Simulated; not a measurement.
# Bilayer ZrS: what a tunnelling microscope would see, part 2 of 2

The task: relax bilayer ZrS and compute the vacuum tail of its states by energy, as an STM tip samples it.

DFT PBE+D3(BJ), scalar-relativistic, plane waves, PAW.

### 3 Densities by energy window

The windows are in eV from the zero of bias; a denser mesh resolves them.

input.yaml

```yaml
crystal:
  lattice:
    - [3.55, 0.0, 0.0]
    - [0.0, 3.55, 0.0]
    - [0.0, 0.0, 27.2221999377]
  atoms:
    - { symbol: S, position: [0.0, 0.5, 0.338009585] }
    - { symbol: Zr, position: [0.5, 0.0, 0.3646683359] }
    - { symbol: Zr, position: [0.0, 0.5, 0.4379510162] }
    - { symbol: S, position: [0.5, 0.0, 0.4593683696] }
    - { symbol: S, position: [0.0, 0.5, 0.5406316264] }
    - { symbol: Zr, position: [0.5, 0.0, 0.5620489841] }
    - { symbol: Zr, position: [0.0, 0.5, 0.6353316655] }
    - { symbol: S, position: [0.5, 0.0, 0.6619904173] }
basis:
  ecutwfc: 420
  fft_grid_basis: typed
kpoints:
  mp_grid: { grid: [20, 20, 1] }
hamiltonian:
  xc: pbe
  dispersion: d3bj
scf:
  occupations: { method: gaussian, width: 0.05 }
output:
  forces: true
  eigenvalues: true
  band_densities:
    - { e_range: [-2.0, -1.0] }
    - { e_range: [-1.0, -0.5] }
    - { e_range: [-0.5, -0.25] }
    - { e_range: [-0.25, 0.0] }
    - { e_range: [0.0, 0.25] }
    - { e_range: [0.25, 0.5] }
    - { e_range: [0.5, 1.0] }
    - { e_range: [1.0, 1.5] }
  band_residual_tolerance: 1.0e-05
  write_potential: true
  elf: true
  write_density: true
  volumetric_format: npy
efield:
  axis: 3
  dipole_correction: true
  ramp_width: 0.04
checkpoint:
  read: start.run
  write: ck
  compress: false
  write_wavefunctions: false
  write_every: 100000
```

Started as:

```console
dft run input.yaml --threads 1 --pin off --max-ram 2211MiB --backend cpu --events-out ev --progress --plain --runs-dir out
```

Output:

```text
Warning: RAYON_NUM_THREADS=1 ignored (pool sized by the plan → 1); use --threads N
Engine: dft, aarch64-unknown-linux-gnu
Pseudopotentials: kind: paw
Pseudopotential: S, paw, valence charge 6, recommended cutoff 420 eV (normal), S.paw
Pseudopotential: Zr, paw, valence charge 12, recommended cutoff 420 eV (normal), Zr.paw
Functional definition: PBE
  parameter kappa = 0.804
  parameter beta = 0.06672455060314922
  exchange = pbe_x(kappa = kappa, mu = beta*pi^2/3)
  correlation = pbe_c(beta = beta)
Crystal: 8 atoms, lattice volume = 343.068 Å³
Basis set: ecut = 420 eV, 6687 PW (Γ), exchange–correlation on 48×48×384 points (8 copies of the dense FFT grid, shifted against one another)
Bands: 44, of which v1, the nominal top of the filled ones, is band 36 counted from 1 (35 counted from 0)
Symmetry: 8 space group operations
k-points: 66 of 400
Non-local potential: S, projectors of the file, l = 0: 2, l = 1: 2, l = 2: 2
Non-local potential: Zr, projectors of the file, l = 0: 3, l = 1: 2, l = 2: 2, l = 3: 2
PAW form: soft (Blöchl's): semilocal exchange-correlation on the pseudo side does not see the compensation charge
PAW one-centre angular grid: S, 110 points (default); XC on 64 Gauss nodes
PAW one-centre angular grid: Zr, 590 points (default); XC on 64 Gauss nodes
Initial density: read from a saved state, or passed on in memory by an earlier SCF of this step, an earlier step, the calling program or the single point that the run made first
Stability of the state it starts from, as read at its close in the unpolarized treatment: not read negative (Ritz values of 1 − χ₀K, real part plus size of imaginary part, from 1.3 to 2.1, by its mixing steps under the symmetry group of the SCF that read it)
Initial wavefunctions: pseudopotential atomic-orbital guess
Functional: x = pbe(κ = 0.804, μ = 0.2195149727645171), c = pbe(β = 0.06672455060314922)
iter 1 solved again at ethr=6.56e-7 eV; its pass at ethr=3.10e-3 eV (dr2=4.72e-4 eV) is discarded
SCF iter   1: F=—  HF=-20358.310512 eV  |F-HF|=—  |Δ(HF+E_count)|=         —  Δρ=1.61e-4  dr2=1.73e-4  ethr=6.56e-7  p=0.000 e·Å  D=1.87e-8 V/Å  ΔV_dip=-0.00 eV  dr2_dipole=1.61e-11  V_vac-E_F(+/−)=3.34/3.34 eV  ⟨swp⟩=4.2  Hψ=22842  notcnv=0
efield: sawtooth ramp at fractional position 0.9800 (handed on by an earlier solve), width 0.0400; the density the first Hamiltonian is built on has a dipole p = 0.000 e·Å; the dipole correction subtracts the counter field D = 1.87e-8 V/Å, which shifts the + side's vacuum level by -0.00 eV against the − side's; the planar-averaged density in the ramp window peaks in size at 5.4e-7 e/Å³
preconditioner: auto → LDOS  [metal: Δε(μ)=0.007 eV  Ē_g=7.653 eV  σ=0.050 eV  W_gap=0.08  n_scr=54 (ndim 8)  ℏωp=12.7 eV  f_vac=0.554  D(μ)=5.93/eV (n_scr^D=14)  β→1.0]
SCF iter   2: F=—  HF=-20358.310480 eV  |F-HF|=—  |Δ(HF+E_count)|=   3.26e-5  Δρ=6.06e-5  dr2=1.65e-5  ethr=2.41e-7  p=-0.000 e·Å  D=-5.92e-8 V/Å  ΔV_dip=0.00 eV  dr2_dipole=2.59e-11  V_vac-E_F(+/−)=3.34/3.34 eV  ⟨swp⟩=2.1  Hψ=4269  notcnv=0
SCF iter   3: F=—  HF=-20358.311091 eV  |F-HF|=—  |Δ(HF+E_count)|=   6.11e-4  Δρ=1.98e-5  dr2=4.02e-6  ethr=2.29e-8  p=-0.000 e·Å  D=-2.67e-8 V/Å  ΔV_dip=0.00 eV  dr2_dipole=1.12e-12  V_vac-E_F(+/−)=3.34/3.34 eV  ⟨swp⟩=2.4  Hψ=5213  notcnv=0
SCF iter   4: F=—  HF=-20358.311091 eV  |F-HF|=—  |Δ(HF+E_count)|=   2.28e-7  Δρ=7.16e-6  dr2=2.79e-7  ethr=5.58e-9  p=-0.000 e·Å  D=-1.78e-8 V/Å  ΔV_dip=0.00 eV  dr2_dipole=1.33e-14  V_vac-E_F(+/−)=3.34/3.34 eV  ⟨swp⟩=2.4  Hψ=4817  notcnv=0
SCF iter   5: F=-20358.311091 eV  HF=-20358.311091 eV  |F-HF|=4.66e-9  |Δ(HF+E_count)|=   5.70e-8  Δρ=1.80e-6  dr2=2.21e-8  ethr=1.39e-10  p=-0.000 e·Å  D=-6.31e-9 V/Å  ΔV_dip=0.00 eV  dr2_dipole=1.26e-14  V_vac-E_F(+/−)=3.34/3.34 eV  ⟨swp⟩=20.3  Hψ=26896  notcnv=0
SCF 1 converged in 5 iterations: F = -20358.311091 eV  dr2 = 2.21e-8
NSCF: frozen V_eff on 42 k-points
efield: sawtooth ramp at fractional position 0.9800 (kept from the solve that this one continues, or follows in the run), width 0.0400; the density the first Hamiltonian is built on has a dipole p = -0.000 e·Å; the dipole correction subtracts the counter field D = -6.31e-9 V/Å, which shifts the + side's vacuum level by +0.00 eV against the − side's; the planar-averaged density in the ramp window peaks in size at 5.4e-7 e/Å³
WARN: The input density's exchange-correlation potential varies sharply where the density is thin. Do not read a vacuum level from v_tot or v_xc, or from such a field of the output density. On a cell that repeats whose density bears no net charge and no dipole along the vacuum's axis use v_es (v_loc + v_h of the components); under efield.dipole_correction with no amplitude use v_es + v_field, which holds any external_charges[].barrier, or the levels of the report's work_function block, which leave it out; under a non-zero efield.amplitude the vacuum is tilted and has no level; on a cell that repeats and bears such a dipole with no correction it is tilted too, and efield.dipole_correction with no amplitude gives each side of its ramp a level where efield: is served; in a cell that repeats whose density bears a net charge (total_charge, or a fill off its count) it is curved and has none; of a slab under crystal.periodic whose density bears no net charge use v_es, which has a level on each side, short of where the two are joined; of another it falls or rises all the way out and has none; of a slab beside external_charges read slab_vacuum_level instead, which it has where they leave it neutral. The grid or the basis barely resolves most such structure, and the values can differ between equally converged runs; as a rule a tighter scf.convergence.dr2_threshold does not remove it. Where the density itself ripples (under the LDA too) a higher basis.ecutwfc lessens it. The files hold the spikes' plane waves up to the density's cutoff. Files: v_tot and the like, and their columns of v_z.tsv (output.write_potential); v_xc and the like, and their columns of v_comp_z.tsv (output.write_potential_components); where files of the output density stand in their place, no point of their own thin density is over the threshold below, and this is of outcome.potential() and, of a run that writes arrays (npy), the arrays of these names. Measured: with its Gaussian average of σ = 0.25 Å subtracted twice, the exchange-correlation potential is over 0.1 eV at 4 of the grid points where the equally averaged density (valence and model cores) is under 1e-3 e/Å³, and 0.144 eV at the most among them, at an averaged density of 3.0e-9 e/Å³. See output.write_potential in the manual, Limitations
SCF converged after 5 iterations
Free energy (F): -20358.311091 eV
Harris-Foulkes:  -20358.311091 eV  (|F-HF|=4.66e-9)
Internal energy: -20358.303669 eV  (E = F + TS)
E sigma→0 (E₀):  -20358.307380 eV
Entropy (-TS):   -0.007422 eV (-0.928 meV/atom)
Fermi energy:    4.080675 eV
Dipole field:    D = 0.000000 V/Å  (p = 0.000000 e·Å, saw-weighted, corrected)
Work function:   Φ+ = 3.3439 eV   Φ− = 3.3439 eV
Levels:          The Fermi level and band energies are counted from a zero that moves with the ramp; work functions are not
--- Per-component energies (eV) ---
  E_band       = -1019.251225
  E_kinetic    = 1781.477990
  E_local      = -66662.696166  (includes V_loc(G=0)·N_el)
  E_nonlocal   = 431.641526
  E_hartree    = 32449.424358
  E_xc         = -1044.950828
  E_vxc        = -1127.087891  (∫ρ·V_xc dr)
  E_paw        = -14217.858033  (= ΣΔE_a)
  E_vpaw       = -341.424914  (= ΣTr[D̂ρ^β])
  E_aug_tail   = 0.000106  (compensation charges beyond the density's cutoff)
  E_efield     = 0.000000  (sawtooth field / dipole correction)
  E_vefield    = -0.000000  (∫n·V_field dr)
  E_ewald      = 26907.979205
  E_disp       = -3.321827  (pairwise vdW)
  E_smearing   = -0.007422  (= −TS)
  E_closure    = -0.000000  (closes the sum)
  Σ components = -20358.311091   (vs F -20358.311091, Δ=0.00e0)
--- Forces (eV/Å), atoms counted from 1 ---
  atom   1  S     -0.00000000     0.00000000    -0.01115194
  atom   2  Zr    -0.00000000     0.00000000     0.03022179
  atom   3  Zr     0.00000000     0.00000000     0.04121967
  atom   4  S      0.00000000     0.00000000    -0.02045169
  atom   5  S     -0.00000000     0.00000000     0.02045285
  atom   6  Zr    -0.00000000     0.00000000    -0.04121950
  atom   7  Zr    -0.00000000     0.00000000    -0.03022304
  atom   8  S      0.00000000     0.00000000     0.01115177
  max |Σ_I F_I| component: 9.30e-8 eV/Å
--- Band table (eV; the first three rows and the last of 66) ---
  k-point 0: bands = ["-45.5303", "-45.5299", "-45.3745", "-45.3714", "-23.7723", "-23.7613", "-23.6121", "-23.6121", "-23.6078", "-23.6078", "-23.4446", "-23.3815", "-23.3613", "-23.3613", "-23.3541", "-23.3541", "-11.6010", "-10.7943", "-10.5361", "-10.4974", "-2.9529", "-1.3949", "-1.2485", "-0.4312", "-0.4251", "-0.4251", "0.5223", "0.5223", "0.6895", "0.6895", "0.6998", "0.9075", "0.9671", "0.9671", "2.6003", "2.9215", "3.8301", "3.8301", "4.0610", "4.1605", "4.1605", "4.1811", "4.8826", "5.4453"]
  k-point 1: bands = ["-45.5295", "-45.5291", "-45.3744", "-45.3714", "-23.7726", "-23.7631", "-23.6226", "-23.6220", "-23.6098", "-23.6056", "-23.4355", "-23.3811", "-23.3628", "-23.3619", "-23.3604", "-23.3548", "-11.5776", "-10.7734", "-10.5181", "-10.4817", "-2.9372", "-1.4275", "-1.2471", "-0.7200", "-0.4612", "-0.2271", "0.3958", "0.4210", "0.4582", "0.5635", "0.6440", "0.8893", "0.9670", "1.2769", "2.7113", "3.0267", "3.7562", "3.7980", "4.0874", "4.1381", "4.2052", "4.2572", "4.8828", "5.6180"]
  k-point 2: bands = ["-45.5273", "-45.5270", "-45.3743", "-45.3714", "-23.7742", "-23.7695", "-23.6586", "-23.6483", "-23.6032", "-23.5992", "-23.4158", "-23.3903", "-23.3777", "-23.3638", "-23.3583", "-23.3569", "-11.5086", "-10.7126", "-10.4654", "-10.4356", "-2.8912", "-1.5893", "-1.2512", "-0.9609", "-0.5628", "-0.1734", "0.0928", "0.1170", "0.1388", "0.2798", "0.5161", "0.6897", "1.3001", "1.6077", "2.9960", "3.2923", "3.6197", "3.7241", "4.0207", "4.0836", "4.4632", "4.5190", "4.8718", "5.7547"]
  k-point 65: bands = ["-45.4828", "-45.4828", "-45.3587", "-45.3587", "-23.8772", "-23.8772", "-23.8691", "-23.8691", "-23.6323", "-23.6323", "-23.5158", "-23.5158", "-23.5045", "-23.5045", "-23.4437", "-23.4437", "-10.5864", "-10.5864", "-9.9779", "-9.9779", "-2.5025", "-2.5025", "-1.3699", "-1.3699", "-1.2877", "-1.2877", "-1.2402", "-1.2402", "-0.5790", "-0.5790", "-0.1750", "-0.1750", "1.6592", "1.6592", "2.0842", "2.0842", "5.5770", "5.5770", "6.4604", "6.4604", "7.1581", "7.1581", "7.2724", "7.2724"]
--- Band densities, each state counted as filled ---
  window                                       electrons  max residual (eV)  cut levels
  e_range: [-2, -1]                             3.240000             3.4e-9           0
  e_range: [-1, -0.5]                           1.320000             3.4e-9           0
  e_range: [-0.5, -0.25]                        1.010000             3.2e-9           0
  e_range: [-0.25, 0]                           1.065000             1.1e-6           0
  e_range: [0, 0.25]                            1.255000             3.2e-6           0
  e_range: [0.25, 0.5]                          1.140000             3.5e-6           0
  e_range: [0.5, 1]                             3.825000             3.3e-6           0
  e_range: [1, 1.5]                             3.140000             3.3e-6           0
```

It took 3.7 min on 1 thread of Arm Neoverse V1, shared host; peak memory 0.99 GiB.

This gives work function 3.34 eV.

band_densities.tsv:

```
# window	n_electrons	max_residual_ev	n_cut_levels
# fermi_ev = 4.080675
# range_zeros_ev = 4.080675
# range_zeros_ev: from where a range's energies are measured, in spin up and in spin down where the run solves two channels
e_range_-2_-1	3.240000	3.389e-9	0
e_range_-1_-0.5	1.320000	3.364e-9	0
e_range_-0.5_-0.25	1.010000	3.235e-9	0
e_range_-0.25_0	1.065000	1.093e-6	0
e_range_0_0.25	1.255000	3.229e-6	0
e_range_0.25_0.5	1.140000	3.484e-6	0
e_range_0.5_1	3.825000	3.334e-6	0
e_range_1_1.5	3.140000	3.263e-6	0
```

### 4 Tersoff–Hamann images

Simulated STM (Tersoff–Hamann, s-wave tip, no tip–sample forces).

Images at several biases, each described by its contrast.

```
   bias  set point (e/Å³)  corrugation                               brightest over
−2.00 V        3.0 × 10⁻⁴        12 pm  Zr atoms about 0.7 Å below slab's top atoms
−1.00 V        1.9 × 10⁻⁴        16 pm  Zr atoms about 0.7 Å below slab's top atoms
−0.50 V        8.6 × 10⁻⁵        33 pm                                  top S atoms
−0.25 V        4.4 × 10⁻⁵        39 pm                                  top S atoms
+0.25 V        8.6 × 10⁻⁵        22 pm  Zr atoms about 0.7 Å below slab's top atoms
+0.50 V        2.5 × 10⁻⁴        22 pm  Zr atoms about 0.7 Å below slab's top atoms
+1.00 V        1.5 × 10⁻³        42 pm  Zr atoms about 0.7 Å below slab's top atoms
+1.50 V        1.9 × 10⁻³        44 pm  Zr atoms about 0.7 Å below slab's top atoms
```

The slab has states at the Fermi level, though not all of them need reach the top face. Its work function (top face) is 3.34 eV.

Constant-current image at a set point of 6.4 × 10⁻⁷ e/Å³, bias −0.25 V (filled states), over one surface cell. Columns run along a, rows up along b; exposed atoms at S (0.50, 0.00), Zr (0.00, 0.50).

Ten even steps from '0' (0.00 pm) to '9' (4.10 pm):
```
001245789998754210
001245678887654210
001234567776543210
111234455655443211
112223344444332221
222222222222222222
222221111111112222
222211000000011222
222211000000011222
222211000000011222
222221111111112222
222222222222222222
112223344444332221
111234455655443211
001234567776543210
001245678887654210
001245789998754210
001246789998764210
```

The brightest spots lie over the top S atoms; the darkest points are over hollow sites. The corrugation is 4 pm at a mean tip height of 4.5 Å. So weak a contrast depends on the k-mesh and on the tip.

Constant-current image at a set point of 4.1 × 10⁻⁶ e/Å³, bias +0.25 V (empty states), over one surface cell. Columns run along a, rows up along b; exposed atoms at S (0.50, 0.00), Zr (0.00, 0.50).

Values in pm, 9 rows by 9 columns:
```
 4.96  4.42  3.03  1.40  0.30  0.30  1.40  3.03  4.42
 7.03  6.40  4.75  2.76  1.40  1.40  2.76  4.75  6.40
 9.91  9.17  7.18  4.75  3.03  3.03  4.75  7.18  9.17
12.22 11.39  9.17  6.40  4.42  4.42  6.40  9.17 11.39
13.08 12.22  9.91  7.03  4.96  4.96  7.03  9.91 12.22
12.22 11.39  9.17  6.40  4.42  4.42  6.40  9.17 11.39
 9.91  9.17  7.18  4.75  3.03  3.03  4.75  7.18  9.17
 7.03  6.40  4.75  2.76  1.40  1.40  2.76  4.75  6.40
 4.96  4.42  3.03  1.40  0.30  0.30  1.40  3.03  4.42
```

The brightest spots lie over the Zr atoms about 0.7 Å below the slab's top atoms; the darkest points are over the top S atoms. The corrugation is 13 pm at a mean tip height of 4.0 Å.

### 5 Decay, spin and depth

Decay of the current with height.

Near 4 Å the plane average falls as exp(−2.12 z/Å), a factor of 8.3 per ångström, which gives an apparent barrier of 4.3 eV (0.952 eV Å² times the slope squared). The vacuum level lies 3.34 eV above zero bias.

Shares of each window's states by atomic plane (%), top plane first:

| window (eV) | states | 1 S | 2 Zr | 3 ZrS | 4 ZrS | 5 Zr | 6 S |
| --- | --- | --- | --- | --- | --- | --- | --- |
| -2 to -1 | 3.24 | 9 | 20 | 21 | 21 | 20 | 9 |
| -1 to -0.5 | 1.32 | 12 | 18 | 21 | 21 | 18 | 12 |
| -0.5 to -0.25 | 1.01 | 9 | 17 | 25 | 24 | 17 | 9 |
| -0.25 to +0 | 1.07 | 10 | 17 | 23 | 23 | 17 | 10 |
| +0 to +0.25 | 1.26 | 10 | 18 | 22 | 22 | 18 | 10 |
| +0.25 to +0.5 | 1.14 | 12 | 17 | 22 | 21 | 17 | 12 |
| +0.5 to +1 | 3.83 | 14 | 16 | 21 | 20 | 16 | 14 |
| +1 to +1.5 | 3.14 | 13 | 17 | 20 | 20 | 17 | 13 |

### 6 Summary of results

This closing draws on all 2 parts.

```
                            quantity         value
             work function, top face       3.34 eV
         gap of the slab on its mesh  none (metal)
corrugation at −0.25 V, tip 4.5 Å up          4 pm
corrugation at +0.25 V, tip 4.0 Å up         13 pm
```

In words: At −0.25 V the brightest spots lie over the top S atoms; the darkest points are over hollow sites. At +0.25 V the brightest spots lie over the Zr atoms about 0.7 Å below the slab's top atoms; the darkest points are over the top S atoms. A real tip's own states and forces would change the contrast.
